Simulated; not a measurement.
Space group I4/mmm (No. 139). a = 4.012 Å, b = 4.012 Å, c = 9.921 Å, α = 90.00°, β = 90.00°, γ = 90.00°
```tsv
atom	site	symmetry	x	y	z
Y	2a	4/mmm	0.0000	0.0000	0.0000
Si	4e	4mm	0.0000	0.0000	0.3782
Rh	4d	-4m2	0.0000	0.5000	0.2500
```

Equation of state of this YSi₂Rh₂ structure (not necessarily the ground state), with shape and atoms relaxed at each volume where symmetry leaves them free. It has no gap at any of these volumes. The calculation used DFT PBEsol, scalar-relativistic, plane waves, PAW.

Cutoff 420 eV; k points 12×12×12 on the computed 5-atom cell (Γ-centred); Gaussian smearing, width 0.10 eV; no spin polarisation.

| V (Å³/atom) | E − E(largest V) (meV/atom) | P (GPa) |
| --- | --- | --- |
| 15.010 | 6.80 | 12.02 |
| 15.489 | -19.04 | 5.49 |
| 15.968 | -26.92 | 0.00 |
| 16.447 | -19.75 | -4.61 |
| 16.926 | 0.00 | -8.45 |

Problem. Fit a third-order Birch–Murnaghan equation to E(V).

Solution. V0 = 15.97 Å³/atom, B0 = 167 GPa, B0' = 4.9.

Wall time of the runs with 5 atoms in the input, where recorded: PBEsol fixed-volume relaxation (4 runs), 1.9 to 2.5 min each; PBEsol cell relaxation, 2.5 min. They ran on one thread of Arm Neoverse V1. This isn't a like-for-like benchmark. The hosts were shared, so the times are rough. The program was a development build.
